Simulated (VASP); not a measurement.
Runs of VASP 6.6.1 on ScIn. The cell holds a slab with vacuum, 6 atoms: a = 3.195 Å, b = 3.195 Å, c = 25.949 Å, α = 90.00°, β = 90.00°, γ = 90.00°. 

```csv
level,potentials or basis,gap on the mesh (eV),largest force (eV/Å),work function (eV)
PBE,"VASP PAW PBE potentials, release 64 (In_d, Sc_sv)",none,0.31,3.75
RPBE,"VASP PAW PBE potentials, release 64 (In_d, Sc_sv)",none,0.32,3.66
LDA,"VASP PAW LDA potentials, release 64 (In_d, Sc_sv)",none,0.60,(a)
revPBE,"VASP PAW PBE potentials, release 64 (In_d, Sc_sv)",none,0.32,3.66
PBEsol,"VASP PAW PBE potentials, release 64 (In_d, Sc_sv)",none,0.44,3.79
PW91,"VASP PAW PBE potentials, release 64 (In_d, Sc_sv)",none,0.31,(b)
```

Alike in all rows: task work function; no spin polarisation; cell as given; k mesh 6 × 6 × 1; cutoff (eV) 520; smearing fermi-dirac 0.05 eV.

Question: Fill in the values left out.

Answer: (a) 3.91; (b) 3.77.

Caveats: the PAW data sets were made with another functional, which shifts forces and pressure a little (some runs).

A k mesh can miss the band edges, and the runs leave out spin-orbit coupling on In.

A gap of «none» marks a metal or a gap under the smearing width.

Cost: 6 timed runs behind this took 4.4 to 7.7 min of wall time each (median 5.8 min), on one MPI rank of Intel Xeon Platinum 8175M (Skylake/Cascade Lake). Launch command: `mpirun -np 1 vasp_std > vasp.out`. The hosts were shared with other jobs.
